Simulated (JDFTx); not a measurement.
# TlI (Pm-3m) in JDFTx: equation of state, part 2 of 2

JDFTx 1.7.0 (patched build).

### 11 Equation of state, PBE, 35.51 Å³/atom (volume scaled by 0.96)

TlI.in reads:

```
lattice \
    7.8258534757     0.0000000000     0.0000000000 \
    0.0000000000     7.8258534757     0.0000000000 \
    0.0000000000     0.0000000000     7.8258534757
coords-type Lattice
ion Tl     0.0000000000     0.0000000000     0.0000000000 1
ion I      0.5000000000     0.5000000000     0.5000000000 1

ion-species pseudo/Tl.upf
ion-species pseudo/I.upf
elec-cutoff 35 280
elec-ex-corr gga-PBE
kpoint-folding 6 6 6
elec-smearing Fermi 0.0018374661
elec-n-bands 16
electronic-SCF nIterations 100 energyDiffThreshold 1e-09
electronic-minimize nIterations 30 energyDiffThreshold 1e-7
forces-output-coords Cartesian

dump-name run.$VAR
dump End Ecomponents EigStats BandEigs Kpoints Forces Stress ElecDensity Dtot KEdensity
```

Potentials or basis: PseudoDojo-SR-PBE-0.4.1-standard (Tl) + PseudoDojo-SR-PBE-0.5-standard (I) with smoothed tails.

Command:

```console
jdftx -c 1 -i TlI.in -o TlI.out
```

What it wrote:

```text
*************** JDFTx 1.7.0 (patched build) ***************

[... 9 lines left out ...]
---------- Initializing the Grid ----------
R =
[      7.82585            0            0  ]
[            0      7.82585            0  ]
[            0            0      7.82585  ]
unit cell volume = 479.286
G =
[   0.802875          0          0  ]
[          0   0.802875          0  ]
[          0          0   0.802875  ]
Minimum fftbox size, Smin = [  60  60  60  ]
Chosen fftbox size, S = [  60  60  60  ]

---------- Initializing tighter grid for wavefunction operations ----------
R =
[      7.82585            0            0  ]
[            0      7.82585            0  ]
[            0            0      7.82585  ]
unit cell volume = 479.286
G =
[   0.802875          0          0  ]
[          0   0.802875          0  ]
[          0          0   0.802875  ]
Minimum fftbox size, Smin = [  44  44  44  ]
Chosen fftbox size, S = [  48  48  48  ]

---------- Exchange Correlation functional ----------
Initalized PBE GGA exchange.
Initalized PBE GGA correlation.

---------- Setting up pseudopotentials ----------
Width of ionic core gaussian charges (only for fluid interactions / plotting) set to 0

Reading pseudopotential file 'pseudo/Tl.upf':
  'Tl' pseudopotential, 'PBE' functional
  Generated using ONCVPSP code by D. R. Hamann
  13 valence electrons, 3 orbitals, 6 projectors, 1001 radial grid points, with lMax = 2
    5D    l: 2   occupation: 10.0   eigenvalue: -0.569096
    6S    l: 0   occupation:  2.0   eigenvalue: -0.350818
    6P    l: 1   occupation:  1.0   eigenvalue: -0.087112
  Core radius for overlap checks: 2.46 bohrs.

Reading pseudopotential file 'pseudo/I.upf':
  'I' pseudopotential, 'PBE' functional
  Generated using ONCVPSP code by D. R. Hamann
  7 valence electrons, 2 orbitals, 8 projectors, 1001 radial grid points, with lMax = 3
    5S    l: 0   occupation:  2.0   eigenvalue: -0.639713
    5P    l: 1   occupation:  5.0   eigenvalue: -0.260404
  Core radius for overlap checks: 2.22 bohrs.

Initialized 2 species with 2 total atoms.
[... 34 lines left out ...]
Will mix electronic density at each iteration.
	FillingsUpdate:  mu: +0.251479516  nElectrons: 20.000000
	FillingsUpdate:  mu: +0.244756361  nElectrons: 20.000000
SCF: Cycle:  0   F: -62.406595688500289   dF: -1.744e-02   |Residual|: 2.595e-02   |deigs|: 1.218e-01
	FillingsUpdate:  mu: +0.242742643  nElectrons: 20.000000
SCF: Cycle:  1   F: -62.407706653111774   dF: -1.111e-03   |Residual|: 1.074e-02   |deigs|: 5.496e-03
	FillingsUpdate:  mu: +0.241399793  nElectrons: 20.000000
SCF: Cycle:  2   F: -62.407908747462521   dF: -2.021e-04   |Residual|: 1.788e-03   |deigs|: 1.892e-03
	FillingsUpdate:  mu: +0.241399131  nElectrons: 20.000000
SCF: Cycle:  3   F: -62.407913267458163   dF: -4.520e-06   |Residual|: 4.887e-04   |deigs|: 3.484e-04
	FillingsUpdate:  mu: +0.241339308  nElectrons: 20.000000
SCF: Cycle:  4   F: -62.407915204962059   dF: -1.938e-06   |Residual|: 1.262e-04   |deigs|: 1.692e-04
	FillingsUpdate:  mu: +0.241352525  nElectrons: 20.000000
SCF: Cycle:  5   F: -62.407915986096889   dF: -7.811e-07   |Residual|: 6.215e-05   |deigs|: 9.086e-05
	FillingsUpdate:  mu: +0.241345115  nElectrons: 20.000000
SCF: Cycle:  6   F: -62.407916450647335   dF: -4.646e-07   |Residual|: 1.269e-05   |deigs|: 1.185e-04
	FillingsUpdate:  mu: +0.241345721  nElectrons: 20.000000
SCF: Cycle:  7   F: -62.407916610655491   dF: -1.600e-07   |Residual|: 1.317e-05   |deigs|: 5.449e-05
	FillingsUpdate:  mu: +0.241345690  nElectrons: 20.000000
SCF: Cycle:  8   F: -62.407916746482805   dF: -1.358e-07   |Residual|: 1.507e-05   |deigs|: 1.188e-04
	FillingsUpdate:  mu: +0.241344588  nElectrons: 20.000000
SCF: Cycle:  9   F: -62.407916786390480   dF: -3.991e-08   |Residual|: 2.416e-05   |deigs|: 5.098e-05
	FillingsUpdate:  mu: +0.241346757  nElectrons: 20.000000
SCF: Cycle: 10   F: -62.407916814048086   dF: -2.766e-08   |Residual|: 9.700e-06   |deigs|: 6.019e-05
	FillingsUpdate:  mu: +0.241348022  nElectrons: 20.000000
SCF: Cycle: 11   F: -62.407916820990835   dF: -6.943e-09   |Residual|: 3.634e-05   |deigs|: 4.263e-05
	FillingsUpdate:  mu: +0.241347410  nElectrons: 20.000000
SCF: Cycle: 12   F: -62.407916828936074   dF: -7.945e-09   |Residual|: 2.552e-05   |deigs|: 4.454e-05
	FillingsUpdate:  mu: +0.241346935  nElectrons: 20.000000
SCF: Cycle: 13   F: -62.407916831929121   dF: -2.993e-09   |Residual|: 2.160e-05   |deigs|: 1.757e-05
	FillingsUpdate:  mu: +0.241346460  nElectrons: 20.000000
SCF: Cycle: 14   F: -62.407916834402485   dF: -2.473e-09   |Residual|: 1.025e-05   |deigs|: 4.636e-05
	FillingsUpdate:  mu: +0.241345858  nElectrons: 20.000000
SCF: Cycle: 15   F: -62.407916835035607   dF: -6.331e-10   |Residual|: 3.698e-06   |deigs|: 1.773e-05
	FillingsUpdate:  mu: +0.241345764  nElectrons: 20.000000
SCF: Cycle: 16   F: -62.407916835674115   dF: -6.385e-10   |Residual|: 4.227e-06   |deigs|: 2.109e-05
SCF: Converged (|Delta E|<1.000000e-09 for 2 iters).

Setting wave functions to eigenvectors of Hamiltonian

# Stress tensor in Cartesian coordinates [Eh/a0^3]:
[ -7.36379e-05            0            0  ]
[            0 -7.36379e-05            0  ]
[            0            0 -7.36379e-05  ]

# Ionic positions in lattice coordinates:
ion Tl   0.000000000000000   0.000000000000000   0.000000000000000 1
ion I   0.500000000000000   0.500000000000000   0.500000000000000 1

# Forces in Cartesian coordinates:
force Tl   0.000000000000000  -0.000000000000000  -0.000000000000000 1
force I   0.000000000000000  -0.000000000000000  -0.000000000000000 1

# Energy components:
   Eewald =      -48.8434392137337099
       EH =       14.3243576719140240
     Eloc =      -42.0453658684076359
      Enl =       -8.6616835326205717
      Exc =      -23.1674212050833681
 Exc_core =       11.3819907854103803
       KE =       34.6036445280666030
-------------------------------------
     Etot =      -62.4079168344542907
       TS =        0.0000000012198224
-------------------------------------
        F =      -62.4079168356741150

IonicMinimize: Iter:   0  F: -62.407916835674115  |grad|_K:       -nan
IonicMinimize: None of the convergence criteria satisfied after 0 iterations.

#--- Lowdin population analysis ---
# oxidation-state Tl +0.055
# oxidation-state I -0.025

Dumping 'run.eigStats' ...
	eMin: -0.227802 at state 0 ( [ +0.000000 +0.000000 +0.000000 ] spin 0 )
	HOMO: +0.213322 at state 10 ( [ +0.166667 +0.166667 +0.166667 ] spin 0 )
	mu  : +0.241346
	LUMO: +0.267245 at state 19 ( [ +0.500000 +0.500000 +0.500000 ] spin 0 )
	eMax: +0.691121 at state 19 ( [ +0.500000 +0.500000 +0.500000 ] spin 0 )
	HOMO-LUMO gap: +0.053923
	Optical gap  : +0.069217 at state 3 ( [ +0.000000 +0.000000 +0.500000 ] spin 0 )
Done!
[note: mu as printed may lie anywhere between the filled and the empty levels]
```

Results:

| Quantity | Value |
| --- | --- |
| Free energy | -1698.2059 eV |
| Pressure | 2.2 GPa |
| Band gap on the k mesh | 1.47 eV, indirect (least direct gap 1.88 eV) |

Caveat: spin-orbit coupling is left out, which as a rule narrows the gap of such compounds by several tenths of an eV.

### 12 Equation of state, PBE, 36.25 Å³/atom (volume scaled by 0.98)

TlI.in: that of step 11 with these lines changed.

```diff
@@ -1,5 +1,5 @@
 lattice \
-    7.8258534757     0.0000000000     0.0000000000 \
-    0.0000000000     7.8258534757     0.0000000000 \
-    0.0000000000     0.0000000000     7.8258534757
+    7.8798265845     0.0000000000     0.0000000000 \
+    0.0000000000     7.8798265845     0.0000000000 \
+    0.0000000000     0.0000000000     7.8798265845
 coords-type Lattice
```

Potentials or basis: PseudoDojo-SR-PBE-0.4.1-standard (Tl) + PseudoDojo-SR-PBE-0.5-standard (I) with smoothed tails.

Command:

```console
jdftx -c 1 -i TlI.in -o TlI.out
```

The run converged. Its results:

```yaml
Free_energy: -1698.2235 eV
Pressure: 1.6 GPa
Band_gap_on_the_k_mesh: 1.55 eV, indirect (least direct gap 1.93 eV)
Loewdin_charges: Tl +0.07; I -0.04 e
```

Caveat: spin-orbit coupling is left out, which as a rule narrows the gap of such compounds by several tenths of an eV.

### 13 Equation of state, PBE, 36.99 Å³/atom

TlI.in: that of step 12 with these lines changed.

```diff
@@ -1,5 +1,5 @@
 lattice \
-    7.8798265845     0.0000000000     0.0000000000 \
-    0.0000000000     7.8798265845     0.0000000000 \
-    0.0000000000     0.0000000000     7.8798265845
+    7.9330702712     0.0000000000     0.0000000000 \
+    0.0000000000     7.9330702712     0.0000000000 \
+    0.0000000000     0.0000000000     7.9330702712
 coords-type Lattice
```

Command:

```console
jdftx -c 1 -i TlI.in -o TlI.out
```

It converged, with:

```yaml
Free_energy: -1698.2364 eV
Pressure: 1.2 GPa
Band_gap_on_the_k_mesh: 1.62 eV, indirect (least direct gap 1.98 eV)
Loewdin_charges: Tl +0.08; I -0.06 e
```

Caveat: spin-orbit coupling is left out, which as a rule narrows the gap of such compounds by several tenths of an eV.

### 14 Equation of state, PBE, 37.73 Å³/atom (volume scaled by 1.02)

TlI.in: that of step 13 with these lines changed.

```diff
@@ -1,5 +1,5 @@
 lattice \
-    7.9330702712     0.0000000000     0.0000000000 \
-    0.0000000000     7.9330702712     0.0000000000 \
-    0.0000000000     0.0000000000     7.9330702712
+    7.9856086914     0.0000000000     0.0000000000 \
+    0.0000000000     7.9856086914     0.0000000000 \
+    0.0000000000     0.0000000000     7.9856086914
 coords-type Lattice
```

Command:

```console
jdftx -c 1 -i TlI.in -o TlI.out
```

Results (log left out):

```yaml
Free_energy: -1698.2452 eV
Pressure: 0.7 GPa
Band_gap_on_the_k_mesh: 1.69 eV, indirect (least direct gap 2.02 eV)
Loewdin_charges: Tl +0.10; I -0.07 e
```

Caveat: spin-orbit coupling is left out, which as a rule narrows the gap of such compounds by several tenths of an eV.

### 15 Equation of state, PBE, 38.47 Å³/atom (volume scaled by 1.04)

TlI.in: that of step 14 with these lines changed.

```diff
@@ -1,5 +1,5 @@
 lattice \
-    7.9856086914     0.0000000000     0.0000000000 \
-    0.0000000000     7.9856086914     0.0000000000 \
-    0.0000000000     0.0000000000     7.9856086914
+    8.0374647463     0.0000000000     0.0000000000 \
+    0.0000000000     8.0374647463     0.0000000000 \
+    0.0000000000     0.0000000000     8.0374647463
 coords-type Lattice
```

Potentials or basis: PseudoDojo-SR-PBE-0.4.1-standard (Tl) + PseudoDojo-SR-PBE-0.5-standard (I) with smoothed tails.

Command:

```console
jdftx -c 1 -i TlI.in -o TlI.out
```

It converged, with:

```yaml
Free_energy: -1698.2503 eV
Pressure: 0.4 GPa
Band_gap_on_the_k_mesh: 1.75 eV, indirect (least direct gap 2.06 eV)
Loewdin_charges: Tl +0.11; I -0.08 e
```

Caveat: spin-orbit coupling is left out, which as a rule narrows the gap of such compounds by several tenths of an eV.

### 16 Equation of state, PBE, 39.21 Å³/atom (volume scaled by 1.06)

TlI.in: that of step 15 with these lines changed.

```diff
@@ -1,5 +1,5 @@
 lattice \
-    8.0374647463     0.0000000000     0.0000000000 \
-    0.0000000000     8.0374647463     0.0000000000 \
-    0.0000000000     0.0000000000     8.0374647463
+    8.0886601696     0.0000000000     0.0000000000 \
+    0.0000000000     8.0886601696     0.0000000000 \
+    0.0000000000     0.0000000000     8.0886601696
 coords-type Lattice
```

Command:

```console
jdftx -c 1 -i TlI.in -o TlI.out
```

Hardware: 1 thread of Intel Xeon 6975P-C (Granite Rapids), shared host.

Results (log left out):

```
Free energy            : -1698.2521 eV
Pressure               : 0.0 GPa
Band gap on the k mesh : 1.81 eV, indirect (least direct gap 2.10 eV)
Loewdin charges        : Tl +0.12; I -0.10 e
```

Caveat: spin-orbit coupling is left out, which as a rule narrows the gap of such compounds by several tenths of an eV.

### 17 Equation of state, PBE

Potentials or basis: PseudoDojo-SR-PBE-0.4.1-standard (Tl) + PseudoDojo-SR-PBE-0.5-standard (I) with smoothed tails.

No new run: the results of the series are fitted here.

What came out:

```
Equilibrium volume : 39.29 Å³/atom (rough: see the caveat)
Bulk modulus       : 16.6 GPa (rough)
```

Energy against volume, from the lowest point:
| volume (Å³/atom) | energy (meV/atom) |
| --- | --- |
| 34.772 | 34.49 |
| 35.511 | 23.10 |
| 36.251 | 14.32 |
| 36.991 | 7.85 |
| 37.731 | 3.46 |
| 38.471 | 0.91 |
| 39.211 | 0.00 |

Caveat: the minimum lies near or beyond the end of the volumes run. The run has no spin-orbit coupling, so splittings on I, Tl are missing.
